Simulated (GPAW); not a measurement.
# TaF3 (Pm-3m) in GPAW: single point with PBE

Aim: the single point of TaF3 with PBE.

Everything below comes from runs of GPAW 26.7.0. Logs are shortened: lines on timing, memory, paths and dates and some standing lists are left out, and cuts for length are marked. The log counts tension as positive stress, the text compression.

### Step 1. The structure

It takes space group Pm-3m (No. 221, cubic). Conventional cell: a = 3.901 Å, b = 3.901 Å, c = 3.901 Å, α = 90.00°, β = 90.00°, γ = 90.00°. Ta (site symmetry m-3m) is surrounded by 6 F at 1.95 Å. Around F (site symmetry 4/mmm) lie 2 Ta at 1.95 Å.

### Step 2. Single point, PBE

Input file TaF3.xyz:

```xyz
4
Lattice="3.9012000000 0.0000000000 0.0000000000 0.0000000000 3.9012000000 0.0000000000 0.0000000000 0.0000000000 3.9012000000" Properties=species:S:1:pos:R:3 pbc="T T T"
Ta     0.0000000000      0.0000000000      0.0000000000
F      0.0000000000      0.0000000000      1.9506000000
F      0.0000000000      1.9506000000      0.0000000000
F      1.9506000000      0.0000000000      0.0000000000
```

Potentials or basis: GPAW PAW data sets (gpaw-data 1.2.1), pw.

Command:

```console
OMP_NUM_THREADS=1 gpaw run TaF3.xyz -p 'mode=PW(800),xc=PBE,kpts={size:(7,7,7),gamma:True},occupations={name:fermi-dirac,width:0.05},nbands=31,convergence={density:1e-05,energy:1e-05},maxiter=150,txt=gpaw.txt' --properties efs -w gs.gpw
```

Output:

```text
__  _  _
 | _ |_)|_||  |
 |__||  | ||/\| - 26.7.0

Input parameters:
  mode=PW(ecut=800.0),
  convergence={'density': 1e-05, 'energy': 1e-05},
  kpts=MonkhorstPack(size=[7, 7, 7], gamma=True),
  maxiter=150,
  nbands=31,
  occupations=Occupations(name='fermi-dirac', width=0.05),
  xc=XC(name='PBE')

Diagonalizing LCAO Hamiltonian
Converting LCAO to pw mode
   .---------.
  /|         |
 * |         |
 | |         |
 | |         |
 F .---------.
 |F         /
 Ta---F----*

Atoms  # Å, Bohr magnetons
|   | symbol |        x |        y |        z |    initial magnetic moments |
|---|--------|----------|----------|----------|-----------------------------|
| 0 |     Ta | 0.000000 | 0.000000 | 0.000000 | ( 0.0000,  0.0000,  0.0000) |
| 1 |      F | 0.000000 | 0.000000 | 1.950600 | ( 0.0000,  0.0000,  0.0000) |
| 2 |      F | 0.000000 | 1.950600 | 0.000000 | ( 0.0000,  0.0000,  0.0000) |
| 3 |      F | 1.950600 | 0.000000 | 0.000000 | ( 0.0000,  0.0000,  0.0000) |

Unit cell  # Å
| periodic |        x |        y |        z |  lengths |    angles |
|----------|----------|----------|----------|----------|-----------|
|      yes | 3.901200 | 0.000000 | 0.000000 | 3.901200 | 90.000000 |
|      yes | 0.000000 | 3.901200 | 0.000000 | 3.901200 | 90.000000 |
|      yes | 0.000000 | 0.000000 | 3.901200 | 3.901200 | 90.000000 |

Number of symmetries: 48
Symmetry operations  # r_c * U_cc + t_c -> r_c
|    | kind |            matrix            |
|----|------|------------------------------|
|  0 |  E   |  1, 0, 0,  0, 1, 0,  0, 0, 1 |
|  1 |  σ   |  1, 0, 0,  0, 1, 0,  0, 0,-1 |
|  2 |  σ   |  1, 0, 0,  0, 0, 1,  0, 1, 0 |
|  3 |  C4  |  1, 0, 0,  0, 0, 1,  0,-1, 0 |
|  4 |  C4  |  1, 0, 0,  0, 0,-1,  0, 1, 0 |
|  5 |  σ   |  1, 0, 0,  0, 0,-1,  0,-1, 0 |
|  6 |  σ   |  1, 0, 0,  0,-1, 0,  0, 0, 1 |
|  7 |  C2  |  1, 0, 0,  0,-1, 0,  0, 0,-1 |
|  8 |  σ   |  0, 1, 0,  1, 0, 0,  0, 0, 1 |
|  9 |  C2  |  0, 1, 0,  1, 0, 0,  0, 0,-1 |
| 10 |  C3  |  0, 1, 0,  0, 0, 1,  1, 0, 0 |
| 11 |  S6  |  0, 1, 0,  0, 0, 1, -1, 0, 0 |
| 12 |  S6  |  0, 1, 0,  0, 0,-1,  1, 0, 0 |
| 13 |  C3  |  0, 1, 0,  0, 0,-1, -1, 0, 0 |
| 14 |  C4  |  0, 1, 0, -1, 0, 0,  0, 0, 1 |
| 15 |  S4  |  0, 1, 0, -1, 0, 0,  0, 0,-1 |
| 16 |  C3  |  0, 0, 1,  1, 0, 0,  0, 1, 0 |
| 17 |  S6  |  0, 0, 1,  1, 0, 0,  0,-1, 0 |
| 18 |  σ   |  0, 0, 1,  0, 1, 0,  1, 0, 0 |
| 19 |  C4  |  0, 0, 1,  0, 1, 0, -1, 0, 0 |
| 20 |  C2  |  0, 0, 1,  0,-1, 0,  1, 0, 0 |
| 21 |  S4  |  0, 0, 1,  0,-1, 0, -1, 0, 0 |
| 22 |  S6  |  0, 0, 1, -1, 0, 0,  0, 1, 0 |
| 23 |  C3  |  0, 0, 1, -1, 0, 0,  0,-1, 0 |
| 24 |  S6  |  0, 0,-1,  1, 0, 0,  0, 1, 0 |
| 25 |  C3  |  0, 0,-1,  1, 0, 0,  0,-1, 0 |
| 26 |  C4  |  0, 0,-1,  0, 1, 0,  1, 0, 0 |
| 27 |  σ   |  0, 0,-1,  0, 1, 0, -1, 0, 0 |
| 28 |  S4  |  0, 0,-1,  0,-1, 0,  1, 0, 0 |
| 29 |  C2  |  0, 0,-1,  0,-1, 0, -1, 0, 0 |
| 30 |  C3  |  0, 0,-1, -1, 0, 0,  0, 1, 0 |
| 31 |  S6  |  0, 0,-1, -1, 0, 0,  0,-1, 0 |
| 32 |  C4  |  0,-1, 0,  1, 0, 0,  0, 0, 1 |
| 33 |  S4  |  0,-1, 0,  1, 0, 0,  0, 0,-1 |
| 34 |  S6  |  0,-1, 0,  0, 0, 1,  1, 0, 0 |
| 35 |  C3  |  0,-1, 0,  0, 0, 1, -1, 0, 0 |
| 36 |  C3  |  0,-1, 0,  0, 0,-1,  1, 0, 0 |
| 37 |  S6  |  0,-1, 0,  0, 0,-1, -1, 0, 0 |
| 38 |  σ   |  0,-1, 0, -1, 0, 0,  0, 0, 1 |
| 39 |  C2  |  0,-1, 0, -1, 0, 0,  0, 0,-1 |
| 40 |  σ   | -1, 0, 0,  0, 1, 0,  0, 0, 1 |
| 41 |  C2  | -1, 0, 0,  0, 1, 0,  0, 0,-1 |
| 42 |  C2  | -1, 0, 0,  0, 0, 1,  0, 1, 0 |
| 43 |  S4  | -1, 0, 0,  0, 0, 1,  0,-1, 0 |
| 44 |  S4  | -1, 0, 0,  0, 0,-1,  0, 1, 0 |
| 45 |  C2  | -1, 0, 0,  0, 0,-1,  0,-1, 0 |
| 46 |  C2  | -1, 0, 0,  0,-1, 0,  0, 0, 1 |
| 47 |  i   | -1, 0, 0,  0,-1, 0,  0, 0,-1 |

BZ-sampling:
  Number of BZ points: 343
  Number of IBZ points: 20

  Monkhorst-Pack size: [7, 7, 7]
  Monkhorst-Pack shift: [0, 0, 0]

K-points  # in reciprocal-cell coordinates
|     |                                coordinates |     weight |
|-----|--------------------------------------------|------------|
|   0 | (  0.00000000,   0.00000000,   0.00000000) | 0.00291545 |
|   1 | (  0.14285714,   0.00000000,   0.00000000) | 0.01749271 |
|   2 | (  0.14285714,   0.14285714,   0.00000000) | 0.03498542 |
|   3 | (  0.14285714,   0.14285714,   0.14285714) | 0.02332362 |
|   4 | (  0.28571429,   0.00000000,   0.00000000) | 0.01749271 |
|   5 | (  0.28571429,   0.14285714,   0.00000000) | 0.06997085 |
|   6 | (  0.28571429,   0.14285714,   0.14285714) | 0.06997085 |
|   7 | (  0.28571429,   0.28571429,   0.00000000) | 0.03498542 |
|   8 | (  0.28571429,   0.28571429,   0.14285714) | 0.06997085 |
|   9 | (  0.28571429,   0.28571429,   0.28571429) | 0.02332362 |
| ... |                                            |            |
|  19 | (  0.42857143,   0.42857143,   0.42857143) | 0.02332362 |

Plane wave coefficients: 3076
Cutoff: 800.0 eV

Spin-components: 1 (collinear spins)
Bands:           31
Projectors:      21
Spin-degeneracy: 2
Datatype:        complex128

Parallelization:
  kpt:    1
  domain: 1
  band:   1

Density:
  Valence electrons: 34.0
  Components: 1
  Grid points: [27 27 27]
  Charge: 0.0  # |e|

Potential:
  Grid points: [27 27 27]

species:
  Ta:
    name:    Tantalum
    Z:       73.0
    valence: 13
    core:    60
    charge:  0.0  # [|e|]
    compensation charges:
      type: gauss
      rc: 0.42  # [Å]
      lmax: 2
    cutoffs:
      filter: 2.36  # [Å]
      core: 3.45  # [Å]
    projectors
    | kind |    occ | energy [eV] | rcut [Å] |
    |------|--------|-------------|----------|
    |   5s |  2.000 |     -72.790 |    1.365 |
    |   6s |  2.000 |      -5.429 |    1.365 |
    |   5p |  6.000 |     -39.427 |    1.349 |
    |   6p |  0.000 |      -1.396 |    1.349 |
    |   5d |  3.000 |      -3.603 |    1.307 |
    |    d |        |      23.609 |    1.307 |

    Using partial waves for Ta as LCAO basis

  F:
    name:    Fluorine
    Z:       9.0
    valence: 7
    core:    2
    charge:  0.0  # [|e|]
    compensation charges:
      type: gauss
      rc: 0.20  # [Å]
      lmax: 2
    cutoffs:
      filter: 1.14  # [Å]
      core: 0.74  # [Å]
    projectors
    | kind |    occ | energy [eV] | rcut [Å] |
    |------|--------|-------------|----------|
    |   2s |  2.000 |     -29.898 |    0.635 |
    |   2p |  5.000 |     -11.110 |    0.635 |
    |    s |        |      -2.687 |    0.635 |
    |    p |        |      16.102 |    0.635 |
    |    d |        |       0.000 |    0.635 |

    Using partial waves for F as LCAO basis

Reference energy: -432314.683757  # eV

eigensolver:
  PPCG
  Converge bands: occupied
  niter=2

density mixing:
  MSR1-Mixer
  Pratt-step length: 0.05
  Maximum mixing coefficient: 0.75
  Old densities: 10
  SVD Regularization: 0.005
  Good broyden scale: 1.0
  Trust region scale: 1.0
  Backstep threshold: 4.0
  History deletion threshold: 6.0
  Fourier metric: weight=20.0, sigma=0.015

occupation numbers:
  Fermi-Dirac:
    width: 0.0500  # eV

poisson solver:
  ecut: 6400.0  # eV

xc functional:
  name: PBE with 2 nearest neighbor stencil

convergence criteria:
- Maximum integral of absolute [dens]ity change: 1e-05 electrons / valence electron
- Maximum [total energy] change in last 3 cyles: 1e-05 eV / valence electron
- Maximum integral of absolute [eigenst]ate change: 4e-08 eV^2 / valence electron
maximum number of iterations: 150

SCF iterations
|iter     | |      energy | eigst |  dens |
|---------|-|-------------|-------|-------|
|iter:   1| |  -25.270735 | +0.00 |       |
|iter:   2| |  -24.944706 | -2.07 | -1.13 |
|iter:   3| |  -24.013333 | -0.76 | -1.18 |
|iter:   4| |  -24.016666 | -3.19 | -1.72 |
|iter:   5| |  -24.020342 | -3.67 | -2.03 |
|iter:   6| |  -24.020695 | -4.71 | -2.70 |
|iter:   7| |  -24.020714 | -6.30 | -3.49 |
|iter:   8| |  -24.020716c| -7.16 | -4.01 |
|iter:   9| |  -24.020716c| -8.19c| -5.13c|

Converged in 9 steps
Energy contributions relative to reference atoms: (reference = -432314.683757)

Energy contributions:
  Kinetic:          67.988455
  Coulomb:         -63.215056
  Zero:              0.079109
  External:          0.000000
  Xc:              -28.856804
  Entropy:          -0.032841
  Spinorbit:         0.000000
  ----------------------------
  Free energy:     -24.037136
  Extrapolated:    -24.020716

dipole moment: (-37.095492, -37.095492, -37.095492)  # |e|*Ang

Fermi level: 7.444
Eigenvalues  # (at kpt = [0.000, 0.000, 0.000])
| band index |      eig [eV] | occ [0-2] |
|------------|---------------|-----------|
|          0 |       -62.559 |     2.000 |
|        ... |               |           |
|         12 |        -1.802 |     2.000 |
|         13 |        -1.755 |     2.000 |
|         14 |        -1.755 |     2.000 |
|         15 |        -1.755 |     2.000 |
|         16 |         6.210 |     2.000 |
|         17 |         6.210 |     2.000 |
|         18 |         6.210 |     2.000 |
|         19 |         6.965 |     2.000 |
|         20 |        10.083 |     0.000 |
|         21 |        10.083 |     0.000 |
|         22 |        16.071 |     0.000 |
|         23 |        16.071 |     0.000 |
|         24 |        16.480 |     0.000 |
|         25 |        16.873 |     0.000 |
|         26 |        16.873 |     0.000 |
|         27 |        16.873 |     0.000 |
|        ... |               |           |
|         30 |        24.178 |     0.000 |

No gap
No difference between direct/indirect transitions

Forces  # eV/Ang
|        x |        y |        z |
|----------|----------|----------|
|  0.00000 |  0.00000 |  0.00000 |  # Ta   0
| -0.00000 | -0.00000 |  0.00000 |  # F    1
|  0.00000 |  0.00000 | -0.00000 |  # F    2
|  0.00000 |  0.00000 |  0.00000 |  # F    3

Stress tensor  # eV/Ang^3
|         x |         y |         z |
|-----------|-----------|-----------|
| -0.154530 | -0.000000 |  0.000000 |
| -0.000000 | -0.154530 |  0.000000 |
|  0.000000 |  0.000000 | -0.154530 |

# Writing to gs.gpw (mode='')
```

Wall time 36 s (1 thread of Arm Neoverse V1, shared host); peak memory 0.2 GiB.

What came out:

```yaml
Free_energy: -24.0371 eV
Pressure: 24.8 GPa
Band_gap_on_the_k_mesh: none (metal or under the smearing width)
```

Caveat: so large a pressure means that the cell lies far from this level's equilibrium, or that cutoff or potentials fall short. The run has no spin-orbit coupling, so splittings on Ta are missing.

### Step 3. The reference run

An earlier run on the cell as given: functional PBE; potentials or basis GPAW PAW data sets (gpaw-data 1.2.1); cutoff 800 eV; basis pw; k mesh 7 × 7 × 7; occupations fermi-dirac, width 0.05 eV; no spin polarisation.

* Pressure: 24.8 GPa
* Band gap on the k mesh: none (metal or under the smearing width)
